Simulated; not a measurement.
**MgRh: electron density at the nuclei under pressure**

```xyz
2
Lattice="3.0869 0.0000 0.0000 0.0000 3.0869 0.0000 0.0000 0.0000 3.0869" Properties=species:S:1:pos:R:3 pbc="T T T"
Mg    0.0000    0.0000    0.0000
Rh    1.5434    1.5434    1.5434
```

Atom numbers follow the list: Mg1, Rh2.

Structure from Materials Project entry mp-1172 (possibly hypothetical), not relaxed further.

Spin polarisation is left out, and whether a magnetic state lies lower isn't shown here.

Theory: DFT, r2SCAN, all-electron PAW with datasets made for the crystal, scalar-relativistic.

The runs use a Γ-centred 12×12×12 k mesh, Fermi–Dirac smearing of 0.05 eV, cutoff 260 eV (chosen by the program for this cell), no spin polarisation.

The contact density is the mean electron density over the nuclear volume; its changes follow the s electrons' response to bonding and compression. Changes below are taken from the unscaled cell, where it is 7788.47 e/Å³ at Mg1, 788623 e/Å³ at Rh2.

```
V/V(cell)  P (GPa)  Δρ(0) Mg1 (e/Å³)  Δρ(0) Rh2 (e/Å³)
   0.9500      7.8              0.35                 ?
   1.0000      0.4              0.00              0.00
   1.0500     -5.3                 ?                 ?
```

(1) Fill in "Δρ(0) Rh2 (e/Å³)" for the row "0.9500".

(2) Give the missing entry: row "1.0500", column "Δρ(0) Rh2 (e/Å³)".

(3) Give the missing entry: row "1.0500", column "Δρ(0) Mg1 (e/Å³)".

The datasets are made afresh for each cell, so very small changes are uncertain.

Results:

(1) 3.87.

(2) -3.61.

(3) -0.30.

Cost: 3 timed runs behind this (inputs of 2 atoms) took 14 to 25 s of wall time each, on one thread (processor not recorded). The program was a development build.
